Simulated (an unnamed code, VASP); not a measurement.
# SnS in VASP and in the unnamed code

```
Sn S
1.0
     0.00000    3.26514    3.26514
     3.26514    0.00000    3.26514
     3.26514    3.26514    0.00000
Sn S
1 1
Direct
  0.00000 0.00000 0.00000
  0.75000 0.75000 0.75000
```

Measurements of this composition are mostly on another form, of space group No. 62.

Alike in both runs: task single point; functional r2SCAN; k mesh 6 × 6 × 6; occupations gaussian, width 0.1 eV; no spin polarisation.

|  | VASP | unnamed code |
| --- | --- | --- |
| version | VASP 6.6.1 | unnamed code |
| potentials or method | VASP PAW PBE potentials, release 64 (Sn_d, S) | scalar-relativistic, plane waves, PAW |
| plane-wave cutoff (eV) | 520 | 500 |
| valence electrons in the cell | 20 | 20 |

|  | VASP | unnamed code | unnamed code less VASP |
| --- | --- | --- | --- |
| gap on the k mesh at the Fermi level (eV) | 0.38 | 0.38 | -0.001 |
| least direct gap on the mesh (eV) | 0.82 | 0.82 | -0.001 |
| pressure (GPa) | -0.9 | -0.9 | +0.02 |

Caveats: the PAW data sets were made with another functional, which shifts forces and pressure a little (VASP); spin-orbit coupling is left out, which moves the levels of the heavy elements. A k mesh can miss the band edges.
